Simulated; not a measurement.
# How far is PAW off for NbN?

```
CELL_PARAMETERS angstrom
2.94000 -0.02205 0.00000
-1.48909 2.55714 0.00000
0.00000 0.00000 2.79000
ATOMIC_POSITIONS crystal
Nb 0.00000 0.00000 0.50000
N 0.66667 0.33333 0.00000
```

Atom numbers follow the list: Nb1, N2.

The cell comes from COD entry 1539262, which wasn't checked; take it as a given geometry. The listed cell was then made from it by scaling, straining or moving an atom.

All numbers are computed: DFT, PBE, PAW with the program's default frozen-core files, scalar-relativistic; DFT, PBE, all-electron LAPW, scalar-relativistic.

For PAW: a Γ-centred 16×16×15 k mesh, Fermi–Dirac smearing of 0.05 eV, cutoff 420 eV, no spin polarisation. LAPW targets a basis error of 0.25 meV/atom. The runs share mesh, smearing and spin set-up. Plane-wave (PAW) pressures include the program's estimate of the Pulay term.

Stress and pressure are positive in compression.

The change that made this cell: xy engineering shear strain of -1.5 %.

PAW results:

```json
{"quantity": "pressure (GPa)", "PAW": "17.29"}
{"quantity": "stress xx (GPa)", "PAW": "11.11"}
{"quantity": "stress yy (GPa)", "PAW": "11.13"}
{"quantity": "stress zz (GPa)", "PAW": "29.63"}
{"quantity": "stress xy (GPa)", "PAW": "3.02"}
{"quantity": "force on Nb1, x (eV/Å)", "PAW": "-0.076"}
{"quantity": "force on N2, x (eV/Å)", "PAW": "0.076"}
```

(1) What does full-potential LAPW give for the same quantities?

## Answers

(1) 
| quantity | LAPW |
| --- | --- |
| pressure (GPa) | 17.33 |
| stress xx (GPa) | 11.14 |
| stress yy (GPa) | 11.17 |
| stress zz (GPa) | 29.67 |
| stress xy (GPa) | 3.02 |
| force on Nb1, x (eV/Å) | -0.076 |
| force on N2, x (eV/Å) | 0.076 |

Run times: of two timed runs behind this (inputs of 2 atoms), the shorter took 14 s of wall time and the longer 2.8 min, on one thread (processor not recorded). The program was a development build.
